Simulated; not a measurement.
Crystal: HfGeS.

```xyz
6
Lattice="3.6100 0.0000 0.0000 0.0000 3.6100 0.0000 0.0000 0.0000 7.9400" Properties=species:S:1:pos:R:3 pbc="T T T"
Hf    1.8050    0.0000    5.7565
Hf    0.0000    1.8050    2.1835
Ge    1.8050    1.8050    0.0000
Ge    0.0000    0.0000    0.0000
S     1.8050    0.0000    3.0410
S     0.0000    1.8050    4.8990
```

- Program: an electronic-structure code
- Task: relaxation of cell and atoms
- Functional: r2SCAN
- Potentials or basis: built-in PAW
- Cutoff: 500 eV (not typed: the program's choice for these potentials)
- k mesh: 7 × 7 × 4
- Occupations: fermi-dirac, width 0.05 eV
- Spin: no spin polarisation
- Hubbard terms: Hf d U = 2 eV

At the start: volume 17.25 Å³/atom.

Problem. How do energy, volume and symmetry change on relaxing?

Solution. It ends after 6 steps and the volume is 17.65 Å³/atom (+2.4 %); space group P4/nmm (No. 129, to 0.05 Å).

Step by step:
```
step  energy change (eV)  largest force (eV/Å)  volume (Å³)
   1              0.0000                0.1891       103.47
   2             -0.0051                0.3573       107.65
   3             -0.0286                0.0100       106.13
   4             -0.0288                0.0326       105.84
   5             -0.0289                0.0022       105.93
   6             -0.0295                0.0021       105.93
```

Final structure:
```cif
data_structure
_symmetry_space_group_name_H-M 'P 1'
_symmetry_Int_Tables_number 1
_cell_length_a 3.6421
_cell_length_b 3.6421
_cell_length_c 7.9855
_cell_angle_alpha 90.000
_cell_angle_beta 90.000
_cell_angle_gamma 90.000
_cell_volume 105.93
loop_
_atom_site_label
_atom_site_type_symbol
_atom_site_fract_x
_atom_site_fract_y
_atom_site_fract_z
_atom_site_occupancy
Hf1 Hf 0.50000 0.00000 0.72712 1
Hf2 Hf 0.00000 0.50000 0.27288 1
Ge1 Ge 0.50000 0.50000 0.00000 1
Ge2 Ge 0.00000 0.00000 0.00000 1
S1 S 0.50000 0.00000 0.38058 1
S2 S 0.00000 0.50000 0.61942 1
```

Caveat: the plane-wave basis is chosen anew once the cell has moved, so the energies of steps on either side of that aren't comparable; U without spin polarisation on a metal has little footing; the PAW data sets come from PBE, with cores solved anew for the run's functional, which leaves a small shift of forces and pressure.

The r2SCAN+U cell relaxation behind this (6 atoms in its input) took 92 s (wall time) on 2 threads of Arm Neoverse V1, with a peak memory of 0.86 GiB. Launch command: `dft run input.yaml --threads 2 --pin off --max-ram 5632MiB --backend cpu --events-out ev --progress --plain --runs-dir out`. The host was shared, and the program was a development build.
